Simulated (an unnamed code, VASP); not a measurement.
**HgS: VASP beside the unnamed code**

File INCAR:

```
SYSTEM = HgS
PREC = Accurate
ENCUT = 520
EDIFF = 1E-6
ISMEAR = 0
SIGMA = 0.03
LREAL = .False.
LASPH = .True.
NELM = 80
ALGO = Normal
ISIF = 2
LWAVE = .False.
LCHARG = .False.
GGA = PE
NBANDS = 16
```

The input KPOINTS:

```
Automatic mesh
0
Gamma
  8 8 8
  0 0 0
```

The input POSCAR:

```
HgS
1.0
    0.0000000000      2.9258500000      2.9258500000
    2.9258500000      0.0000000000      2.9258500000
    2.9258500000      2.9258500000      0.0000000000
Hg S
1 1
Direct
    0.0000000000      0.0000000000      0.0000000000
    0.7500000000      0.7500000000      0.7500000000
```

Contents of input.yaml:

```yaml
crystal:
  lattice:
    - [0.0, 2.92585, 2.92585]
    - [2.92585, 0.0, 2.92585]
    - [2.92585, 2.92585, 0.0]
  atoms:
    - { symbol: Hg, position: [0.0, 0.0, 0.0] }
    - { symbol: S, position: [0.75, 0.75, 0.75] }
hamiltonian:
  xc: pbe
  pseudopotentials: { kind: paw }
kpoints:
  mp_grid: { grid: [8, 8, 8] }
scf:
  occupations: { method: gaussian, width: 0.03 }
output:
  forces: true
  stress: true
  eigenvalues: true
```

Measurements of this composition are mostly on another form, of space group No. 152.

Alike in both runs: task single point; functional PBE; k mesh 8 × 8 × 8; occupations gaussian, width 0.03 eV; no spin polarisation.

|  | VASP | unnamed code |
| --- | --- | --- |
| version | VASP 6.6.1 | unnamed code |
| potentials or method | VASP PAW PBE potentials, release 64 (Hg, S) | unnamed-code PAW |
| plane-wave cutoff (eV) | 520 | 420 |
| valence electrons in the cell | 18 | 26 |

VASP gave:

```
gap on the k mesh at the Fermi level (eV) : none
pressure (GPa)                            : 4.6
```

Estimate the unnamed code's values.

gap on the k mesh at the Fermi level (eV): none; pressure (GPa): 4.3.

A gap of «none» marks a metal or a gap that the smearing closes. The two sets of potentials don't hold the same shells in valence.

Spin-orbit coupling is left out, which matters for the levels of Hg.

Time and hardware:

- unnamed code: 2 s of wall time on 2 threads of an Intel Xeon at 2.5 GHz (Skylake/Cascade Lake), started by `dft run input.yaml --threads 2 --pin off --max-ram 5632MiB --backend cpu --events-out ev --progress --plain --runs-dir out`.

Each run was timed once on a shared host, so it is rough. A run may also have computed things that aren't shown. The unnamed code was a development build.
